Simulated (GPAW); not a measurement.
Write a Python script for GPAW 26.7.0 that does the following.

```
Task                           : single point from a typed occupation
Functional                     : PBE
Potentials or basis            : GPAW PAW data sets (gpaw-data 1.2.1)
Cutoff                         : 600 eV
Basis                          : pw
k mesh                         : 9 × 9 × 9
Occupations                    : gaussian, width 0.05 eV
Spin                           : no spin polarisation
Hubbard terms                  : Co d U = 5 eV
Maxiter                        : 120
start of the occupation matrix : atoms
Convergence                    : density=0.0001 energy=1e-05
```

Crystal: CoO.

```
CELL_PARAMETERS angstrom
-1.50800 1.50800 2.10725
1.50800 -1.50800 2.10725
1.50800 1.50800 -2.10725
ATOMIC_POSITIONS crystal
Co 0.00000 0.00000 0.00000
O 0.50000 0.50000 0.00000
```

These files were run (other wordings do the same):

run.py

```python
import numpy as np
from ase import Atoms
from gpaw import PW
from gpaw.dft import DFT
from gpaw.hubbard import aoom

atoms = Atoms(['Co', 'O'],
              cell=[[-1.50800044, 1.50800044, 2.10725036],
                    [1.50800044, -1.50800044, 2.10725036],
                    [1.50800044, 1.50800044, -2.10725036]],
              scaled_positions=[[0.0, 0.0, 0.0],
                                [0.5, 0.5, 0.0]],
              pbc=True)

dft = DFT(atoms,
          mode=PW(600),
          xc='PBE',
          kpts={'size': (9, 9, 9), 'gamma': True},
          occupations={'name': 'methfessel-paxton', 'order': 0, 'width': 0.05},
          setups={'Co': ':d,5.0'},
          nbands=19,
          convergence={'density': 0.0001, 'energy': 1e-05},
          maxiter=120,
          txt='gpaw.txt')
print(f'Energy: {dft.calculate_energy():.6f} eV')
print('Forces (eV/A):')
print(dft.calculate_forces().round(4))
print('Stress (eV/A^3):', dft.calculate_stress().round(6))
dft.write_converged()
dft.write_gpw_file('gs.gpw')
for a, l in {0: 2}.items():
    setup = dft.setups[a]
    for s, D_ii in enumerate(dft.density.D_asii[a]):
        n_mm = aoom(D_ii, l, setup.l_j, setup.n_j, setup.N0_q)[0] / 2
        print(f'atom {a} spin {s} trace {n_mm.trace():.4f} eigenvalues', *np.linalg.eigvalsh(n_mm).round(3))
        np.savetxt(f'occupation-{a}-{s}.dat', n_mm, fmt='%8.4f')
```

Potentials or basis: GPAW PAW data sets (gpaw-data 1.2.1), pw.

Run with:

```sh
$ OMP_NUM_THREADS=1 python run.py
```

Results of the run:

* Pressure: -20.0 GPa
* Band gap on the k mesh: none (metal or under the smearing width)

Caveat: the cutoff is short for stress and forces, so pressures can be off by a GPa or more; an odd number of electrons without spin polarisation forces a metal; a magnetic or distorted state may lie lower; the run has no spin polarisation; U without spin polarisation on a metal has little footing.

Wall time 73 s on 1 thread of Intel(R) Xeon(R) Processor @ 2.50GHz (Skylake/Cascade Lake), on a shared host, peak memory 0.15 GiB.
